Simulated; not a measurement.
The system is EuNi2As2.

```
Eu As Ni
1.0
    -2.04372    2.04372    5.06339
     2.04372   -2.04372    5.06339
     2.04372    2.04372   -5.06339
Eu As Ni
1 2 2
Direct
  0.00000 0.00000 0.00000
  0.36460 0.36460 0.00000
  0.63540 0.63540 0.00000
  0.25000 0.75000 0.50000
  0.75000 0.25000 0.50000
```

The cell is a database's computed one.

| Quantity | Value |
| --- | --- |
| Program | unnamed code |
| Task | single point |
| Functional | PBE |
| Potentials or basis | built-in PAW |
| Cutoff | 420 eV (not typed: the program's choice for these potentials) |
| k mesh | 9 × 9 × 9 |
| Occupations | fermi-dirac, width 0.05 eV |
| Spin | collinear spin, ferromagnetic start |
| Starting moments | [7.0, 0.0, 0.0, 1.0, 1.0] μB |

On this cell: pressure 1.9 GPa; largest force 0.310 eV/Å; net moment 6.82 μB per cell; site moments Eu +6.67; As -0.01; Ni -0.00 μB; band gap on the k mesh none (metal or under the smearing width).

The same run follows on a disturbed copy (atoms moved at random, drawn with an rms of 0.05 Å):

```
Eu As Ni
1.0
    -2.04372    2.04372    5.06339
     2.04372   -2.04372    5.06339
     2.04372    2.04372   -5.06339
Eu As Ni
1 2 2
Direct
  0.00999 0.00101 0.00712
  0.36691 0.36632 0.99838
  0.61865 0.63778 0.99191
  0.24943 0.75387 0.49961
  0.74549 0.24890 0.48692
```

What changes?

The energy (extrapolated to zero smearing) moves by +4.5 meV/atom; pressure 1.3 GPa; largest force 0.569 eV/Å; net moment 6.79 μB per cell; site moments Eu +6.65; As -0.01; Ni -0.01 μB; band gap on the k mesh none (metal or under the smearing width).

Forces in eV/Å, atoms in the order of the input:
```
Eu   0.048 -0.277 -0.017
As   0.112 -0.189  0.142
As  -0.298  0.467  0.130
Ni  -0.088 -0.250 -0.080
Ni   0.227  0.249 -0.176
```

Stress tensor (GPa, compression positive):
```
 1.21 -0.02  0.52
-0.02  1.51 -0.81
 0.52 -0.81  1.10
```

Caveats: spin-orbit coupling is left out, which moves the levels of the heavy elements; without U or exact exchange the f levels are misplaced, which can close gaps and shift moments and volumes.

Cost: of two timed runs behind this (PBE single point; inputs of 5 atoms), the shorter took 30 s of wall time and the longer 4.9 min, on 2 threads of AMD EPYC 7B13 (Zen 3). Launch command: `dft run input.yaml --threads 2 --pin off --max-ram 5120MiB --backend cpu --events-out ev --progress --plain --runs-dir out`. The hosts were shared, and the program was a development build.
